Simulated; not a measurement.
A plane-wave DFT run (scalar-relativistic PAW potentials unless the input names others): input and command.

```yaml
crystal:
  lattice:
    - [-2.0287538589, 2.0287538589, 5.0024264252]
    - [2.0287538589, -2.0287538589, 5.0024264252]
    - [2.0287538589, 2.0287538589, -5.0024264252]
  atoms:
    - { symbol: "Y", position: [0.0, 0.0, 0.0] }
    - { symbol: Si, position: [0.3781668103, 0.3781668103, 0.0] }
    - { symbol: Si, position: [0.6218331897, 0.6218331897, 0.0] }
    - { symbol: Rh, position: [0.75, 0.25, 0.5] }
    - { symbol: Rh, position: [0.25, 0.75, 0.5] }
basis:
  ecutwfc: "50 eV"
kpoints:
  mp_grid: { grid: [12, 12, 12] }
hamiltonian:
  xc: pbe
scf:
  occupations: { method: gaussian, width: 0.1 }
  max_iter: 60
output:
  forces: true
  eigenvalues: true
  stress: true
```

```bash
dft run input.yaml --threads 1 --pin off --max-ram 2560MiB --backend cpu --events-out ev --progress --plain --runs-dir out
```

Abridged log:
```
Basis set: ecut = 50 eV, 77 PW (Γ), exchange–correlation on 30×30×30 points (8 copies of the dense FFT grid, shifted against one another)
Bands: 32, of which v1, the nominal top of the filled ones, is band 27 counted from 1 (26 counted from 0)
Symmetry: 16 space group operations
k-points: 163 of 1728
SCF iter   1: F=—  HF=-17188.672761 eV  |F-HF|=—  |Δ(HF+E_count)|=         —  Δρ=1.16e0  dr2=1.31e3  ethr=1.77e-3  ⟨swp⟩=1.0  Hψ=10807  notcnv=0
SCF iter   2: F=—  HF=-16753.740138 eV  |F-HF|=—  |Δ(HF+E_count)|=    4.35e2  Δρ=8.00e-1  dr2=6.53e2  ethr=1.77e-3  ⟨swp⟩=3.1  Hψ=13127  notcnv=0  defer=101
SCF iter   3: F=—  HF=-16282.852452 eV  |F-HF|=—  |Δ(HF+E_count)|=    4.71e2  Δρ=1.08e-1  dr2=1.38e1  ethr=1.77e-3  ⟨swp⟩=5.7  Hψ=21443  notcnv=0  defer=98
SCF iter   4: F=—  HF=-16277.923974 eV  |F-HF|=—  |Δ(HF+E_count)|=    4.93e0  Δρ=2.14e-2  dr2=5.41e-1  ethr=1.77e-3  ⟨swp⟩=4.0  Hψ=12934  notcnv=0  defer=156
SCF iter   5: F=—  HF=-16277.730814 eV  |F-HF|=—  |Δ(HF+E_count)|=   1.93e-1  Δρ=5.31e-3  dr2=9.04e-2  ethr=1.02e-3  ⟨swp⟩=2.5  Hψ=7399  notcnv=0  defer=165
SCF iter   6: F=—  HF=-16277.695512 eV  |F-HF|=—  |Δ(HF+E_count)|=   3.53e-2  Δρ=1.88e-3  dr2=7.66e-3  ethr=1.71e-4  ⟨swp⟩=2.3  Hψ=6870  notcnv=0  defer=163
SCF iter   7: F=—  HF=-16277.692091 eV  |F-HF|=—  |Δ(HF+E_count)|=   3.42e-3  Δρ=2.90e-4  dr2=8.83e-5  ethr=1.45e-5  ⟨swp⟩=2.2  Hψ=7363  notcnv=0  defer=161
SCF iter   8: F=—  HF=-16277.678725 eV  |F-HF|=—  |Δ(HF+E_count)|=   1.34e-2  Δρ=1.36e-4  dr2=2.32e-5  ethr=1.67e-7  ⟨swp⟩=2.4  Hψ=7915  notcnv=0  defer=161
SCF iter   9: F=—  HF=-16277.678716 eV  |F-HF|=—  |Δ(HF+E_count)|=   9.11e-6  Δρ=3.45e-5  dr2=1.47e-6  ethr=4.38e-8  ⟨swp⟩=2.0  Hψ=6162  notcnv=0  defer=159
SCF iter  10: F=—  HF=-16277.702731 eV  |F-HF|=—  |Δ(HF+E_count)|=   2.40e-2  Δρ=2.33e-4  dr2=8.75e-5  ethr=1.00e-12  ⟨swp⟩=5.7  Hψ=42850  notcnv=0
SCF iter  11: F=—  HF=-16277.702726 eV  |F-HF|=—  |Δ(HF+E_count)|=   4.85e-6  Δρ=2.19e-4  dr2=7.67e-5  ethr=2.77e-9  ⟨swp⟩=1.7  Hψ=5400  notcnv=0
SCF iter  12: F=—  HF=-16277.702706 eV  |F-HF|=—  |Δ(HF+E_count)|=   2.03e-5  Δρ=1.41e-4  dr2=3.16e-5  ethr=2.77e-9  ⟨swp⟩=2.5  Hψ=8506  notcnv=0
SCF iter  13: F=—  HF=-16277.702693 eV  |F-HF|=—  |Δ(HF+E_count)|=   1.34e-5  Δρ=3.49e-5  dr2=1.88e-6  ethr=2.77e-9  ⟨swp⟩=3.1  Hψ=9963  notcnv=0
SCF iter  14: F=—  HF=-16277.702692 eV  |F-HF|=—  |Δ(HF+E_count)|=   7.11e-7  Δρ=1.39e-5  dr2=3.02e-7  ethr=2.77e-9  ⟨swp⟩=2.0  Hψ=5850  notcnv=0
SCF iter  15: F=-16277.702692 eV  HF=-16277.702692 eV  |F-HF|=2.89e-8  |Δ(HF+E_count)|=   1.22e-7  Δρ=4.59e-6  dr2=3.46e-8  ethr=1.89e-10  ⟨swp⟩=4.2  Hψ=13914  notcnv=0
SCF 1 converged in 15 iterations: F = -16277.702692 eV  dr2 = 3.46e-8
SCF converged after 15 iterations
Free energy (F): -16277.702692 eV
Harris-Foulkes:  -16277.702692 eV  (|F-HF|=2.89e-8)
Internal energy: -16277.697495 eV  (E = F + TS)
E sigma→0 (E₀):  -16277.700093 eV
Entropy (-TS):   -0.005197 eV (-1.039 meV/atom)
Fermi energy:    26.168071 eV
--- Forces (eV/Å), atoms counted from 1 ---
  atom   1  Y      0.00000000     0.00000000     0.00000000
  atom   2  Si     0.00000000     0.00000000     4.48455253
  atom   3  Si     0.00000000     0.00000000    -4.48455253
  atom   4  Rh     0.00000000     0.00000000     0.00000000
  atom   5  Rh     0.00000000     0.00000000     0.00000000
--- Stress (GPa, compression-positive) ---
    -2605.848152       0.000000       0.000000
        0.000000   -2605.848152       0.000000
        0.000000       0.000000   -2654.260304
  P = ⅓ Tr σ = -2621.9855 GPa (-26219.855 kbar)
```

Find the fault.

The fault is a cutoff far too low (basis.ecutwfc: 420 → "50 eV", the first being the value of the sound run). Setting it back cures it. The log, from which this was withheld above, says: «Warning: basis.ecutwfc = 50 eV is below the records' recommended 420 eV, and the density's cutoff is lower with it unless basis.ecutrho_ratio is high enough to keep the records' density cutoff: compare with a run at a higher cutoff» The run converged all the same, with an energy at zero smearing 330.8 eV/atom above the reference's, pressure -2621.99 GPa, largest force 4.485 eV/Å, no gap on the mesh, so convergence alone doesn't show that an input is right. A reference run on usual settings, whose relaxation ended at this geometry, converged, and the end of its own relaxation has pressure -0.03 GPa, largest force 0.003 eV/Å, no gap on the mesh.

The run took 6.4 s on 1 thread of Arm Neoverse V1, on a shared host, peak memory 0.31 GiB.